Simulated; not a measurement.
## Gd vacancy in GdCoSi

All numbers are calculated (PBE, collinear spin, no spin-orbit coupling; PAW set soft_2, 420 eV, k-mesh 3×3×3), not measured.

The relaxed host crystal (no gap at this level of theory):

```xyz
6
Lattice="3.9447 0.0000 0.0000 0.0000 3.9447 0.0000 0.0000 0.0000 6.8562" Properties=species:S:1:pos:R:3 pbc="T T T"
Co    0.0000    0.0000    0.0000
Co    1.9724    1.9724    0.0000
Gd    0.0000    1.9724    2.2050
Gd    1.9724    0.0000    4.6512
Si    0.0000    1.9724    5.6056
Si    1.9724    0.0000    1.2507
```

Supercell of 24 atoms, rows of the matrix [[-2,0,0],[0,-2,0],[1,1,1]] times the cell vectors; Gd vacancy at (0.000, 0.500, 0.322) in fractions of the cell above. Atoms are relaxed at the host's cell. The cell loses 1 of its 8 Gd, so this is a heavily defective crystal.

Distances from the empty Gd site (Å), by shell of the perfect crystal:

```
shell  perfect crystal  relaxed, charge 0
 4 Si             2.95               2.90
 4 Co             2.96               2.94
```

```tsv
charge	moment of the cell (μB)	gap of the cell on the mesh (eV)
0	50.46	0.00
```

At charge 0 the unpaired electrons sit on atoms with moments (μB): 7 Gd of 7.00.

Formation energy of the neutral defect: 3.01 eV, taking atoms from and to the elements' standard states (no corrections for gases), so it belongs to those chemical potentials alone.

Caveats: Gd without a U keeps its half-filled shell, but its 4f levels lie too near the Fermi level; open f or d shells may hold a state above the lowest; small supercell, so energies and levels can be off by tenths of an eV; the atoms kept the symmetry of the start, so a distorted state could lie lower.

Wall times, where recorded: PBE single point (24 atoms), 29 s; PBE cell relaxation (6 atoms), 3.1 min; PBE relaxation (23 atoms), 4.1 min. They ran on 8 threads of Arm Neoverse V1. Launch command: `dft run input.yaml --threads 8 --pin off --max-ram 14336MiB --backend cpu --events-out ev --progress --plain --runs-dir out`. The times give a sense of scale, and aren't a controlled comparison. The machines were shared, so the times are rough. The program was a development build.
